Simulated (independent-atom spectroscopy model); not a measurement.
## Electron backscattering and penetration of RbAlO₂

Material: RbAlO₂, density 3.877 g/cm³ (from a cell in the Crystallography Open Database). Monte Carlo simulation with 6000 electron tracks, free-atom Dirac elastic cross sections and the Joy-Luo stopping power; no straggling, secondaries or channelling.

Beam tilt 45° from the normal.

```
beam (keV)  backscatter coefficient  mean exit energy / beam energy  depth holding 99 % of tracks (nm)  median deposition depth (nm)  radius holding 90 % of exits (nm)
         5                     0.35                            0.70                                220                            64                                140
         7                     0.35                            0.70                                390                           110                                240
        30                     0.37                            0.72                               4400                          1300                               2800
```

Run: 1.3 s of CPU time on 1 thread of Intel(R) Xeon(R) Processor @ 2.60GHz (shared host), peak memory 0.87 GiB.
